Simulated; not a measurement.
## Li3Sb under compression and expansion

```cif
data_structure
_symmetry_space_group_name_H-M 'Fm-3m'
_symmetry_Int_Tables_number 225
_cell_length_a 6.5590
_cell_length_b 6.5590
_cell_length_c 6.5590
_cell_angle_alpha 90.000
_cell_angle_beta 90.000
_cell_angle_gamma 90.000
_cell_volume 282.17
loop_
_atom_site_label
_atom_site_type_symbol
_atom_site_symmetry_multiplicity
_atom_site_Wyckoff_symbol
_atom_site_fract_x
_atom_site_fract_y
_atom_site_fract_z
_atom_site_occupancy
Li1 Li 4 b 0.50000 0.00000 0.00000 1
Li2 Li 8 c 0.25000 0.75000 0.75000 1
Sb1 Sb 4 a 0.00000 0.00000 0.00000 1
```

The runs use the primitive cell with vectors (0.000, 3.280, 3.280), (3.280, 0.000, 3.280), (3.280, 3.280, 0.000) Å, to which the k mesh refers.

The cell comes from COD entry 1011380, which wasn't checked; take it as a given geometry. It is an old determination, and later ones may differ.

Spin–orbit coupling is left out, though it moves levels of the heavy atoms by tenths of an eV or more.

All numbers are computed: DFT, LDA, all-electron LAPW, scalar-relativistic; DFT, LDA, PAW with the program's default frozen-core files, scalar-relativistic.

For LAPW: a Γ-centred 11×11×11 k mesh, Fermi–Dirac smearing of 0.08 eV, basis error target 0.5 meV/atom, no spin polarisation. PAW takes a cutoff of 420 eV at this cell (files made with PBE, cores remade for this functional). The runs share mesh, smearing and spin set-up. Plane-wave (PAW) pressures include the program's estimate of the Pulay term.

The cell above is scaled evenly, with fractional coordinates and shape held.

```json
{"V/V(cell)": "0.9400", "V (Å³/atom)": "16.578", "P, LAPW (GPa)": "-0.72", "P, PAW (GPa)": "-0.74", "gap on the k mesh, LAPW (eV)": "0.80", "free energy over the lowest listed, PAW (meV/atom)": "0.0"}
{"V/V(cell)": "0.9600", "V (Å³/atom)": "16.930", "P, LAPW (GPa)": "-1.41", "P, PAW (GPa)": "-1.43", "gap on the k mesh, LAPW (eV)": "0.79", "free energy over the lowest listed, PAW (meV/atom)": "2.4"}
{"V/V(cell)": "0.9800", "V (Å³/atom)": "17.283", "P, LAPW (GPa)": "-2.03", "P, PAW (GPa)": "-2.05", "gap on the k mesh, LAPW (eV)": "0.78", "free energy over the lowest listed, PAW (meV/atom)": "6.2"}
{"V/V(cell)": "0.9900", "V (Å³/atom)": "17.459", "P, LAPW (GPa)": "-2.31", "P, PAW (GPa)": "-2.34", "gap on the k mesh, LAPW (eV)": "0.77", "free energy over the lowest listed, PAW (meV/atom)": "8.7"}
{"V/V(cell)": "1.0000", "V (Å³/atom)": "17.636", "P, LAPW (GPa)": "-2.59", "P, PAW (GPa)": "-2.61", "gap on the k mesh, LAPW (eV)": "0.77", "free energy over the lowest listed, PAW (meV/atom)": "11.4"}
{"V/V(cell)": "1.0100", "V (Å³/atom)": "17.812", "P, LAPW (GPa)": "-2.85", "P, PAW (GPa)": "-2.87", "gap on the k mesh, LAPW (eV)": "0.76", "free energy over the lowest listed, PAW (meV/atom)": "14.4"}
{"V/V(cell)": "1.0200", "V (Å³/atom)": "17.988", "P, LAPW (GPa)": "-3.09", "P, PAW (GPa)": "-3.11", "gap on the k mesh, LAPW (eV)": "0.76", "free energy over the lowest listed, PAW (meV/atom)": "17.7"}
{"V/V(cell)": "1.0400", "V (Å³/atom)": "18.341", "P, LAPW (GPa)": "-3.55", "P, PAW (GPa)": "-3.56", "gap on the k mesh, LAPW (eV)": "0.75", "free energy over the lowest listed, PAW (meV/atom)": "25.0"}
{"V/V(cell)": "1.0600", "V (Å³/atom)": "18.694", "P, LAPW (GPa)": "-3.96", "P, PAW (GPa)": "-3.97", "gap on the k mesh, LAPW (eV)": "0.74", "free energy over the lowest listed, PAW (meV/atom)": "33.3"}
```

Cost: 18 timed runs behind this (inputs of 4 atoms) took 2.4 to 20 s of wall time each (median 6.4 s), on one thread of Arm Neoverse V1 or Intel Xeon 6975P-C (Granite Rapids). Launch command: `dft run input.yaml --threads 1 --pin off --max-ram 4096MiB --backend cpu --events-out ev --progress --plain --runs-dir out`. The hosts were shared, and the program was a development build.
